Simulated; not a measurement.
## BeCo: strain energy, fitted

BeCo, Pm-3m, a = 2.573 Å. The structure is a COD entry; whether it is the stable form wasn't checked. The program: r2SCAN, PAW, 500 eV, Γ-centred 20×20×20 mesh on 2 atoms, Gaussian smearing 0.10 eV; collinear spin, largest moment 0.5 μB. Series: biaxial strain in the a-b plane, c and atoms relaxed; x is the strain in per cent. y is the free energy over the unstrained cell, V0 = 8.516 Å³/atom.

| x (%) | y (meV/atom) |
| --- | --- |
| -2.0 | ? |
| -1.0 | 1.73 |
| 0.0 | 0.00 |
| 1.0 | 1.54 |
| 2.0 | 5.97 |

Task: Fit y = c2 x² + c3 x³ to the other rows, turn c2 into a modulus, and predict the missing energy.

Result: Least squares on the rows shown. y = 1.644 x² − 0.07646 x³. In eV per unit strain² c2 is 16.44; M is the biaxial modulus (E = M V0 ε²): 16.44 × 160.2 / (8.516) = 309 GPa. The unstrained cell keeps some stress along the strain, worth a slope of -0.07 meV/atom per %, which the form leaves out. At x = -2.0 the fit asked for gives 7.19 meV/atom. The run gave 7.03 meV/atom, so the fit is 0.16 meV/atom too high, 2.3 % of the span of the series, against an rms of 0.02 meV/atom on the fitted rows. The row lies outside the fitted range. With a term in x⁴ added, a fit to the same known rows (none to spare) predicts 7.49 meV/atom, further off still.

The state reached may not be the lowest one.

2 further runs of this set didn't finish or converge.

Wall time of the runs with 2 atoms in the input, where recorded: r2SCAN single point, 46 s on one thread of Arm Neoverse V1; r2SCAN cell relaxation (4 runs), 4.7 to 5.1 min each on one thread of Arm Neoverse V2. Each time covers all that its run computed. The hosts were shared, so the times are rough. The program was a development build.
